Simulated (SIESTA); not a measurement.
Crystal: Mn3SnN.

```xyz
5
Lattice="4.0600 0.0000 0.0000 0.0000 4.0600 0.0000 0.0000 0.0000 4.0600" Properties=species:S:1:pos:R:3 pbc="T T T"
Sn    0.0000    0.0000    0.0000
Mn    2.0300    2.0300    0.0000
Mn    2.0300    0.0000    2.0300
Mn    0.0000    2.0300    2.0300
N     2.0300    2.0300    2.0300
```

* Program: SIESTA 5.4.2
* Task: single point
* Functional: PBE
* Potentials or basis: PseudoDojo 0.4 standard (PBE files)
* Basis: DZP (energy shift 0.003 Ry; two zetas on semicore shells)
* Grid cutoff: 800 Ry
* Energy shift: 0.003 Ry
* k mesh: 7 × 7 × 7
* Occupations: fermi-dirac, width 0.05 eV
* Spin: collinear spin, ferromagnetic start
* Starting moments: [0.0, 4.0, 4.0, 4.0, 0.0] μB

On this cell: pressure -1.4 GPa; largest force zero by symmetry; net moment 8.90 μB per cell; site moments Sn -0.42; Mn +3.14; N -0.09 μB; band gap on the k mesh none (metal or under the smearing width).

The same run follows on a disturbed copy (atoms moved at random, drawn with an rms of 0.05 Å):

```
Sn Mn N
1.0
     4.06000    0.00000    0.00000
     0.00000    4.06000    0.00000
     0.00000    0.00000    4.06000
Sn Mn N
1 3 1
Direct
  0.98733 0.00562 0.00194
  0.50356 0.49969 0.99811
  0.50658 0.99285 0.48525
  0.98414 0.50507 0.49620
  0.49204 0.50418 0.49891
```

Question: What does the disturbed cell give?

Answer: The energy (extrapolated to zero smearing) moves by +11.6 meV/atom; pressure -1.3 GPa; largest force 0.743 eV/Å; net moment 8.82 μB per cell; site moments Sn -0.43; Mn +3.12, +3.10, +3.11; N -0.09 μB; band gap on the k mesh none (metal or under the smearing width).

Forces in eV/Å, atoms in the order of the input:
```
Sn   0.433 -0.074 -0.270
Mn  -0.345 -0.006 -0.108
Mn  -0.393  0.560  0.289
Mn   0.653 -0.097  0.074
N   -0.348 -0.379  0.008
```

Stress tensor (GPa, compression positive):
```
-1.43  0.13 -0.36
 0.13 -1.11 -0.14
-0.36 -0.14 -1.23
```

Caveats: short orbitals over semicore shells can move pressures by several GPa; the basis of atomic orbitals isn't converged, which shifts pressures, moduli and gaps; only a ferromagnetic start was run, and an antiferromagnetic order may lie lower in energy.

Of two timed runs behind this (PBE single point; inputs of 5 atoms), the shorter needed 6.6 min of wall time and the longer 7.1 min, on one thread of Arm Neoverse V2. Launch command: `siesta Mn3SnN.fdf > Mn3SnN.out 2>&1`. The hosts were shared, so the times are rough.
